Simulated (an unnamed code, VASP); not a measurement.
## Ba2HgN2 in two plane-wave programs

Aim: how closely do two programs agree when they are given the same cell, functional and k mesh? The cell is invented: As first built, before any earlier steps moved the atoms (in the runner's words): it takes the Ba2CaN2 structure with some of its atoms replaced by other elements, volume scaled by an estimate. It may not be a known or stable phase. The cell is taken from a series of VASP runs on this material, whose earlier steps may have relaxed, scaled or displaced it; both programs get it as it stands.

Program: the unnamed code. Level of theory: plane waves, with VASP 6.6.1 beside it; relaxation of cell and atoms at LDA. Results are calculated unless marked as measured.

## Step 1: The structure

The structure is trigonal, space group P-3m1 (No. 164). Conventional cell: a = 3.997 Å, b = 3.997 Å, c = 8.844 Å, α = 90.00°, β = 90.00°, γ = 120.00°. Nearest to Hg lie 6 N at 2.66 Å. Ba has 3 N at 2.53 Å nearest. Nearest to N lie 3 Ba at 2.53 Å and 3 Hg at 2.66 Å. As first built, before any earlier steps moved the atoms (in the runner's words): sites of the Ba2CaN2 structure (space group 164) filled with other elements, volume scaled by an estimate. Farther neighbours and most contacts between anions are not listed.

## Step 2: unnamed code: relaxation of cell and atoms, LDA

The unnamed code runs on its default PAW (the set named soft_2) files.

The relaxed volume is the usual yardstick between codes: its relative difference is about their pressure difference at one cell divided by the bulk modulus.

input.yaml reads:

```yaml
crystal:
  lattice:
    - [3.9972855878, -1.6e-08, 0.0]
    - [-1.9986433241, 3.4617511353, 0.0]
    - [0.0, 0.0, 8.8438752393]
  atoms:
    - { symbol: Hg, position: [0.0, 0.0, 0.5] }
    - { symbol: Ba, position: [0.66666667, 0.33333333, 0.23380546] }
    - { symbol: Ba, position: [0.33333333, 0.66666667, 0.76619454] }
    - { symbol: "N", position: [0.66666667, 0.33333333, 0.649259522] }
    - { symbol: "N", position: [0.33333333, 0.66666667, 0.350740478] }
hamiltonian:
  xc: lda
  pseudopotentials: { kind: paw }
kpoints:
  mp_grid: { grid: [4, 4, 2] }
scf:
  occupations: { method: gaussian, width: 0.05 }
relax:
  f_tol: 0.01
  max_steps: 60
  cell: { stress_tol: 0.05 }
output:
  forces: true
  stress: true
```

Started as:

```bash
dft run input.yaml --threads 4 --pin off --max-ram 9216MiB --backend cpu --events-out ev --progress --plain --runs-dir out
```

Numbers of over 12 decimals in the logs are rounded to 6 here.

The program printed:

```text
Warning: the atoms were moved onto the symmetric positions of the space group found under crystal.symmetry.tolerance 1.0e-5 (fractional; no operation is sought that the atoms, as they stand in a round, miss by more than twice it, and no atom is moved by as much as it), and the run uses the moved positions. Before a round's move an operation carried an atom to 4.00e-8 Å from where it should land, the largest such dist [...]
Engine: dft, aarch64-unknown-linux-gnu
Pseudopotentials: kind: paw
Pseudopotential: Hg, paw, valence charge 20, recommended cutoff 420 eV (normal), Hg.paw
Pseudopotential: Ba, paw, valence charge 10, recommended cutoff 420 eV (normal), Ba.paw
Pseudopotential: N, paw, valence charge 5, recommended cutoff 420 eV (normal), N.paw
Functional definition: SPW92
  exchange = slater_x
  correlation = pw_c
Crystal: 5 atoms, lattice volume = 122.378 Å³
Basis set: ecut = 420 eV, 2417 PW (Γ)
Bands: 30, of which v1, the nominal top of the filled ones, is band 25 counted from 1 (24 counted from 0)
Symmetry: 12 space group operations
Space group: P-3m1 (ITA 164), of the structure as read, at distance tolerance 5.0e-5 Å
k-points: 8 of 32
Non-local potential: Hg, projectors of the file, l = 0: 3, l = 1: 2, l = 2: 2, l = 3: 1
Non-local potential: Ba, projectors of the file, l = 0: 3, l = 1: 2, l = 2: 2, l = 3: 2
Non-local potential: N, projectors of the file, l = 0: 2, l = 1: 2, l = 2: 1
PAW form: soft (Blöchl's): semilocal exchange-correlation on the pseudo side does not see the compensation charge
PAW frozen core: Hg, regenerated for the run's functional, and the local potential with it (the file was generated under x = pbe(κ = 0.804, μ = 0.219515), c = pbe(β = 0.066725))
PAW frozen core: Ba, regenerated for the run's functional, and the local potential with it (the file was generated under x = pbe(κ = 0.804, μ = 0.219515), c = pbe(β = 0.066725))
PAW frozen core: N, regenerated for the run's functional, and the local potential with it (the file was generated under x = pbe(κ = 0.804, μ = 0.219515), c = pbe(β = 0.066725))
PAW one-centre angular grid: Hg, 590 points (default); XC on 64 Gauss nodes
PAW one-centre angular grid: Ba, 194 points (default); XC on 64 Gauss nodes
PAW one-centre angular grid: N, 110 points (default); XC on 64 Gauss nodes
Initial density: superposition of atomic densities (neutral atoms: chi_scale 0, normalization atom), corrected by the library's trained network
Initial wavefunctions: pseudopotential atomic-orbital guess
Functional: x = slater, c = lda
SCF iter   1: F=—  HF=-25828.842794 eV  |F-HF|=—  |Δ(HF+E_count)|=         —  Δρ=8.72e-3  dr2=1.39e-1  ethr=1.77e-3  ⟨swp⟩=7.4  Hψ=1208  notcnv=0
preconditioner: auto → LDOS  [insulator: Δε(μ)=0.074 eV  Ē_g=9.500 eV  σ=0.050 eV  W_gap=0.59  n_scr=36 (ndim 8)  ℏωp=20.7 eV  f_vac=0.054  D(μ)=2.44/eV (n_scr^D=10)  ε∞_Penn≈5.7  β→1.0]
SCF iter   2: F=—  HF=-25828.829598 eV  |F-HF|=—  |Δ(HF+E_count)|=   1.32e-2  Δρ=6.38e-3  dr2=6.19e-2  ethr=2.78e-4  ⟨swp⟩=3.2  Hψ=542  notcnv=0  defer=5
SCF iter   3: F=—  HF=-25828.813010 eV  |F-HF|=—  |Δ(HF+E_count)|=   1.66e-2  Δρ=1.48e-3  dr2=4.01e-3  ethr=1.24e-4  ⟨swp⟩=2.9  Hψ=452  notcnv=0  defer=5
SCF iter   4: F=—  HF=-25828.812184 eV  |F-HF|=—  |Δ(HF+E_count)|=   8.25e-4  Δρ=5.95e-4  dr2=7.42e-4  ethr=8.02e-6  ⟨swp⟩=2.0  Hψ=415  notcnv=0  defer=5
SCF iter   5: F=—  HF=-25828.812079 eV  |F-HF|=—  |Δ(HF+E_count)|=   1.05e-4  Δρ=1.25e-4  dr2=1.19e-5  ethr=1.48e-6  ⟨swp⟩=2.0  Hψ=333  notcnv=0  defer=5
SCF iter   6: F=—  HF=-25828.812056 eV  |F-HF|=—  |Δ(HF+E_count)|=   2.40e-5  Δρ=2.82e-5  dr2=4.14e-7  ethr=2.37e-8  ⟨swp⟩=2.2  Hψ=426  notcnv=0  defer=5
SCF iter   7: F=-25828.812056 eV  HF=-25828.812056 eV  |F-HF|=7.61e-9  |Δ(HF+E_count)|=   8.17e-8  Δρ=5.68e-6  dr2=2.79e-8  ethr=2.00e-10  ⟨swp⟩=6.1  Hψ=922  notcnv=0
SCF 1 converged in 7 iterations: F = -25828.812056 eV  dr2 = 2.79e-8
  greatest PAW one-centre occupation: 1.000 electrons in one spin orbital (limit 2), on the Hg atom at site 0 (counted from 0), in its partial waves of l = 0
relax step   1: F+E_penalty+E_count = -25828.81205559 eV  Δ(F+E_penalty+E_count) = +0.000e0 eV  max|allowed force component| = 3.238e-1 eV/Å  Δτ_max = 0.0000 Å  P = -1.903 GPa  Ω = 122.378 Å³  (7 SCF iters, dr2 threshold 1.00e-7 eV, accepted)
[... from here on, the SCF cycles and remarks between the steps are left out ...]
relax step   2: F+E_penalty+E_count = -25828.63829987 eV  Δ(F+E_penalty+E_count) = +1.738e-1 eV  max|allowed force component| = 1.213e0 eV/Å  Δτ_max = 0.1721 Å  P = +5.396 GPa  Ω = 118.016 Å³  energy of the carried Pulay correction = +5.487e-3 eV  (8 SCF iters, dr2 threshold 5.00e-7 eV, rejected (line search))
relax step   3: F+E_penalty+E_count = -25828.84250466 eV  Δ(F+E_penalty+E_count) = -3.045e-2 eV  max|allowed force component| = 1.795e-2 eV/Å  Δτ_max = 0.0330 Å  P = -0.390 GPa  Ω = 119.366 Å³  energy of the carried Pulay correction = +3.767e-3 eV  (12 SCF iters, accepted)
relax step   4: F+E_penalty+E_count = -25828.84531167 eV  Δ(F+E_penalty+E_count) = -2.807e-3 eV  max|allowed force component| = 3.643e-2 eV/Å  Δτ_max = 0.0148 Å  P = -0.084 GPa  Ω = 118.199 Å³  energy of the carried Pulay correction = +5.252e-3 eV  (6 SCF iters, dr2 threshold 5.00e-7 eV, accepted)
relax step   5: F+E_penalty+E_count = -25828.84639626 eV  Δ(F+E_penalty+E_count) = -1.085e-3 eV  max|allowed force component| = 1.603e-2 eV/Å  Δτ_max = 0.0058 Å  P = +0.021 GPa  Ω = 117.656 Å³  energy of the carried Pulay correction = +5.949e-3 eV  (6 SCF iters, dr2 threshold 8.29e-8 eV, accepted)
relax step   6: F+E_penalty+E_count = -25828.84655496 eV  Δ(F+E_penalty+E_count) = -1.587e-4 eV  max|allowed force component| = 2.129e-3 eV/Å  Δτ_max = 0.0021 Å  P = +0.004 GPa  Ω = 117.589 Å³  energy of the carried Pulay correction = +6.035e-3 eV  (5 SCF iters, dr2 threshold 1.61e-8 eV, accepted)
relax step   7: F+E_penalty+E_count = -25828.84154474 eV  Δ(F+E_penalty+E_count) = +5.010e-3 eV  max|allowed force component| = 2.628e-3 eV/Å  Δτ_max = 0.0000 Å  P = -0.058 GPa  Ω = 117.589 Å³  stress off target by 6.75e-2 GPa  SCF on the basis re-selected at this cell (its energy is not comparable with the rows above)  (7 SCF iters)
relax step   8: F+E_penalty+E_count = -25828.84205916 eV  Δ(F+E_penalty+E_count) = -5.144e-4 eV  max|allowed force component| = 2.528e-4 eV/Å  Δτ_max = 0.0054 Å  P = -0.004 GPa  Ω = 117.242 Å³  energy of the carried Pulay correction = +4.450e-4 eV  (6 SCF iters, dr2 threshold 1.14e-8 eV, accepted)
relax step   9: F+E_penalty+E_count = -25828.84153819 eV  Δ(F+E_penalty+E_count) = +5.210e-4 eV  max|allowed force component| = 3.021e-4 eV/Å  Δτ_max = 0.0000 Å  P = -0.008 GPa  Ω = 117.242 Å³  stress off target by 1.08e-2 GPa  SCF on the basis re-selected at this cell (its energy is not comparable with the rows above)  (5 SCF iters)
basis re-selected at this cell: Δ(F+E_penalty+E_count) = +5.210e-4 eV, ΔP = -0.003 GPa vs the last step (what re-selecting the basis moved, of the pressure what is left beyond the Pulay correction that the steps carried, after the strain that the cell walked since its last selection, with what the two solves' SCF thresholds leave and, on support functions, any second-order correction that the steps lacked; it is no m [...]
SCF converged after 5 iterations
Free energy (F): -25828.841538 eV
Harris-Foulkes:  -25828.841538 eV  (|F-HF|=3.64e-12)
Internal energy: -25828.839003 eV  (E = F + TS)
E sigma→0 (E₀):  -25828.840271 eV
Entropy (-TS):   -0.002535 eV (-0.507 meV/atom)
Fermi energy:    9.814823 eV
--- Per-component energies (eV) ---
  E_band       = -496.031129
  E_kinetic    = 1199.578812
  E_local      = -6368.363355  (includes V_loc(G=0)·N_el)
  E_nonlocal   = 298.663767
  E_hartree    = 2811.714347
  E_xc         = -672.382041
  E_vxc        = -686.760383  (∫ρ·V_xc dr)
  E_paw        = -20005.419101  (= ΣΔE_a)
  E_vpaw       = -562.579605  (= ΣTr[D̂ρ^β])
  E_aug_tail   = 0.001056  (compensation charges beyond the density's cutoff)
  E_ewald      = -3093.933700
  E_core_change = 1.301212  (= ΣΔE_core)
  E_smearing   = -0.002535  (= −TS)
  E_closure    = -0.000000  (closes the sum)
  Σ components = -25828.841538   (vs F -25828.841538, Δ=0.00e0)
--- Forces (eV/Å), atoms counted from 1 ---
  atom   1  Hg     0.00000000     0.00000000     0.00000000
  atom   2  Ba    -0.00000000    -0.00000000    -0.00030211
  atom   3  Ba     0.00000000     0.00000000     0.00030211
  atom   4  N      0.00000000    -0.00000000     0.00020069
  atom   5  N     -0.00000000     0.00000000    -0.00020069
  max |Σ_I F_I| component: 6.94e-18 eV/Å
--- Stress (GPa, compression-positive) ---
       -0.006362      -0.000000      -0.000000
       -0.000000      -0.006362       0.000000
       -0.000000       0.000000      -0.010831
  P = ⅓ Tr σ = -0.0079 GPa (-0.079 kbar)
--- Relaxed structure (7 steps of the walk, 6 accepted, 2 SCFs on fresh bases) ---
  F+E_penalty+E_count = -25828.84153819 eV   max|allowed force component| = 3.021e-4 eV/Å   (the final SCF, on the basis selected at the relaxed cell)
  cell:  # Å, volume = 117.2416 Å³
    - [3.939672, 2.938143880704818e-7, 0]
    - [-1.969836, 3.411856, 0]
    - [0, 0, 8.722297]
  atoms:
    - { symbol: Hg, position: [0, 0, 0.5] }
    - { symbol: Ba, position: [0.666667, 0.333333, 0.229610] }
    - { symbol: Ba, position: [0.333333, 0.666667, 0.770390] }
    - { symbol: N, position: [0.666667, 0.333333, 0.653823] }
    - { symbol: N, position: [0.333333, 0.666667, 0.346177] }
```

It took 4.4 s on 4 threads of Arm Neoverse V2, shared host; peak memory 0.42 GiB; 15 s of CPU time.

## Step 3: VASP: relaxation of cell and atoms, LDA

The same cell, functional (in two slightly different forms), mesh and smearing now go to VASP, with its own data sets and cutoff.

Lines of VASP's logs that name or quote its potential files are left out.

INCAR reads:

```
SYSTEM = Ba2HgN2
PREC = Accurate
ENCUT = 520
EDIFF = 1E-06
NELM = 120
ISMEAR = 0
SIGMA = 0.05
LREAL = .FALSE.
ALGO = Normal
GGA = CA
NBANDS = 27
LORBIT = 11
LWAVE = .FALSE.
LCHARG = .FALSE.
IBRION = 2
NSW = 30
ISIF = 3
EDIFFG = -0.02
POTIM = 0.4
```

POSCAR reads:

```
Ba2HgN2
1.0
    3.9972855878     -0.0000000160      0.0000000000
   -1.9986433241      3.4617511353      0.0000000000
    0.0000000000      0.0000000000      8.8438752393
Hg Ba N
1 2 2
Direct
    0.0000000000      0.0000000000      0.5000000000
    0.6666666700      0.3333333300      0.2338054600
    0.3333333300      0.6666666700      0.7661945400
    0.6666666700      0.3333333300      0.6492595220
    0.3333333300      0.6666666700      0.3507404780
```

KPOINTS reads:

```
Automatic mesh
0
Gamma
4 4 2
0 0 0
```

Potentials, in the order of the species: Hg, Ba_sv and N (LDA family, release 64).

Started as:

```bash
export OMP_NUM_THREADS=5
mpirun -np 1 vasp_std
```

The program printed:

```text
[banner, memory and clock lines left out]
running    1 mpi-ranks, on    1 nodes
 distrk:  each k-point on    1 cores,    1 groups
 distr:  one band on    1 cores,    1 groups
 Offloading initialized ...    1 GPUs detected
 POSCAR found type information on POSCAR HgBaN
 POSCAR found :  3 types and       5 ions
 LDA part: xc-table for (Slater(with rela. corr.)+CA(PZ))
 , standard interpolation
 POSCAR, INCAR and KPOINTS ok, starting setup
 FFT: planning ... GRIDC
 FFT: planning ... GRID_SOFT
 FFT: planning ... GRID
 WAVECAR not read
 entering main loop
       N       E                     dE             d eps       ncg     rms          rms(c)
DAV:   1     0.314193565265E+03    0.31419E+03   -0.20026E+04   432   0.141E+03
DAV:   2    -0.228598351127E+01   -0.31648E+03   -0.30394E+03   550   0.316E+02
DAV:   3    -0.307524703933E+02   -0.28466E+02   -0.28187E+02   594   0.899E+01
DAV:   4    -0.313375942080E+02   -0.58512E+00   -0.58425E+00   624   0.121E+01
DAV:   5    -0.313454913308E+02   -0.78971E-02   -0.78955E-02   565   0.131E+00    0.170E+01
DAV:   6    -0.242352081030E+02    0.71103E+01   -0.58142E+01   558   0.541E+01    0.132E+01
DAV:   7    -0.232473338060E+02    0.98787E+00   -0.10057E+01   532   0.152E+01    0.701E+00
DAV:   8    -0.228551721016E+02    0.39216E+00   -0.14778E+00   458   0.547E+00    0.243E+00
DAV:   9    -0.228244686928E+02    0.30703E-01   -0.17164E-01   541   0.163E+00    0.690E-01
DAV:  10    -0.228217350874E+02    0.27336E-02   -0.30094E-02   481   0.715E-01    0.324E-01
DAV:  11    -0.228213405925E+02    0.39449E-03   -0.34540E-03   544   0.298E-01    0.173E-01
DAV:  12    -0.228214459987E+02   -0.10541E-03   -0.59603E-04   511   0.944E-02    0.723E-02
DAV:  13    -0.228213143353E+02    0.13166E-03   -0.88049E-04   495   0.108E-01    0.129E-02
DAV:  14    -0.228213157465E+02   -0.14111E-05   -0.32709E-05   501   0.299E-02    0.122E-02
DAV:  15    -0.228213134712E+02    0.22753E-05   -0.10983E-05   511   0.128E-02    0.493E-03
DAV:  16    -0.228213132808E+02    0.19033E-06   -0.47085E-06   450   0.782E-03
   1 F= -.22821313E+02 E0= -.22819689E+02  d E =-.228213E+02
 curvature:   0.00 expect dE= 0.000E+00 dE for cont linesearch  0.000E+00
 trial: gam= 0.00000 g(F)=  0.222E-04 g(S)=  0.227E-04 ort = 0.000E+00 (trialstep = 0.100E+01)
 search vector abs. value=  0.449E-04
 reached required accuracy - stopping structural energy minimisation
```

Hardware: 1 × NVIDIA H100 80GB HBM3 (shared with other runs) with 1 MPI rank × 5 threads of AMD EPYC 7R13 (Zen 3), shared host.

(Part 1 of 2 ends here.)

[Lines on the potential files, build, host, timing and source positions are cut from VASP's logs without a mark.]

[Logs are printed without paths, hosts, clocks, repeated set-up lines and the standing remarks that a program may print on its own settings, such as how far it seeks lower states.]

[Hosts, paths, dates, database ids (printed as entryN), source tags and the programs' standing remarks are cut or masked in the printed files.]
